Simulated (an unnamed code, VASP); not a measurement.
One calculation of KNbO3, two programs

```
K Nb O
1.0
     4.02918    0.00000    0.00000
     0.00000    4.02918    0.00000
     0.00000    0.00000    4.02918
K Nb O
1 1 3
Direct
  0.00751 0.98852 0.00172
  0.52442 0.47544 0.51342
  0.99144 0.50334 0.49290
  0.49231 0.00842 0.49535
  0.48409 0.50243 0.98956
```

The cell comes from a database or a generator and needn't be the stable form of this composition.

Alike in both runs: task single point; functional PBE; k mesh 4 × 4 × 4; no spin polarisation.

|  | VASP | unnamed code |
| --- | --- | --- |
| version | VASP 6.6.1 | unnamed code |
| potentials or method | VASP PAW PBE potentials, release 64 (K_sv, Nb_sv, O) | plane waves, norm-conserving potentials |
| plane-wave cutoff (eV) | 520 | 1240 |
| occupations | gaussian, width 0.01 eV | fixed |
| valence electrons in the cell | 40 | 40 |

|  | VASP | unnamed code | unnamed code less VASP |
| --- | --- | --- | --- |
| gap on the k mesh at the Fermi level (eV) | 2.17 | 2.19 | +0.010 |
| rms of the force components (eV/Å) | 0.099 | 0.098 | -0.0007 |

Atom by atom the forces differ by 0.003 eV/Å (rms over components).

A k mesh can miss the band edges.
